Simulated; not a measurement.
The polar optical mode of ZnSe at 35 GPa, worked through

Computed with DFT PBE, scalar-relativistic, plane waves, PAW. Cutoff 420 eV, 10×10×10 k-points (Γ-centred), fixed occupations. No spin polarisation. Phonons by linear response, acoustic sum rule imposed.

The cell, relaxed at 35 GPa:
```xyz
2
Lattice="0.0000 2.5870 2.5870 2.5870 0.0000 2.5870 2.5870 2.5870 0.0000" Properties=species:S:1:pos:R:3 pbc="T T T"
Zn    0.0000    0.0000    0.0000
Se    3.8806    3.8806    3.8806
```

The real crystal has changed phase below this pressure. The run warned that the force constants aren't converged on this k mesh, so the frequencies and all that is formed from them are rough.

Linear response gives ν_TO = 316.0 cm⁻¹, Born charges ±1.611 e (positive on Zn) and ε∞ = 7.078. The primitive cell holds 34.629 Å³, and the masses are 65.380 and 78.971 amu.

**Question.** Find ν_LO and the static dielectric constant.

**Answer.** The long-wave field adds a restoring force: ω_LO² − ω_TO² = Z*²e²/(ε_vac ε∞ μV). In these units ν_LO² − ν_TO² = 4.92064×10⁷ Z*²/(μ V ε∞) cm⁻², with μ = m₁m₂/(m₁ + m₂) = 35.768 amu: 14557 cm⁻². So ν_LO = √(316.0² + 14557) = 338.3 cm⁻¹, and the run gives 338.3. Lyddane–Sachs–Teller then gives ε0 = ε∞ (ν_LO/ν_TO)² = 8.11, against 8.11 in the run (it forms both from the same three quantities, so the match checks the arithmetic only). Between ν_TO and ν_LO the dielectric function is negative and an undamped crystal reflects fully: a reststrahlen band from 29.6 to 31.6 μm.

**Question.** What do the Clausius–Mossotti polarisability and the Szigeti charge come to?

**Answer.** With the Lorentz local field, α = (3V/4π)(ε∞ − 1)/(ε∞ + 2) = 5.54 Å³ for the pair, and e_S = 3Z*/(ε∞ + 2) = 0.53 e. The Born charge includes the electrons' response to the dipole's own local field, and e_S takes that enhancement out. The Lorentz field assumes point-like polarisable ions, a poor picture once ε∞ is this large, since the electron clouds then overlap or are shared, so both numbers are formal here.

**Question.** How strongly does a slow electron couple to the LO mode?

**Answer.** For one isotropic parabolic band, Fröhlich's constant is α_F = (1/ε∞ − 1/ε0) √(m* Ry/ħω_LO), with Ry = 13.606 eV, ħω_LO = 41.9 meV and m* in free-electron masses: α_F = 0.0180 × 18.01 × √m* = 0.32 √m*. The band mass isn't part of this run; for m* = 0.1, 0.3 and 1 it gives 0.10, 0.18, 0.32. In weak coupling the polaron lies α_F ħω_LO below the band edge (7 meV at m* = 0.3) with a mass m*(1 + α_F/6); past α_F of about 5 or 6 that expansion fails. A semilocal functional's ε∞ tends to be too large, which taken alone lowers α_F.

Cost: 1 run of about 0.85 core-minutes, on Intel Xeon 6975P-C (Granite Rapids) (shared hosts).

The lattice adds little to the dielectric response: ε∞ is 7.078 and ε0 only about 8.11, so most of the static screening is electronic. Zn–Se bonding is polar but substantially covalent, and the Born charge of 1.611 e lies below the formal divalent charge. The ionic term grows with the square of that charge and falls with the square of the TO frequency, so a modest dynamical charge and a stiff, compressed bond both keep it small. The difference of the squared frequencies doesn't contain the TO frequency explicitly, whereas ε0 does, so an error in the force constants passes directly into the lattice screening.

The same small gap between ε∞ and ε0 probably keeps the Fröhlich coupling weak for all the trial masses, as is usual for a tetrahedral semiconductor of moderate polarity. Whether a single isotropic mass applies at all remains open, because compression tends to raise the zone-centre conduction minimum of such crystals relative to the valleys near X, where the mass is anisotropic.
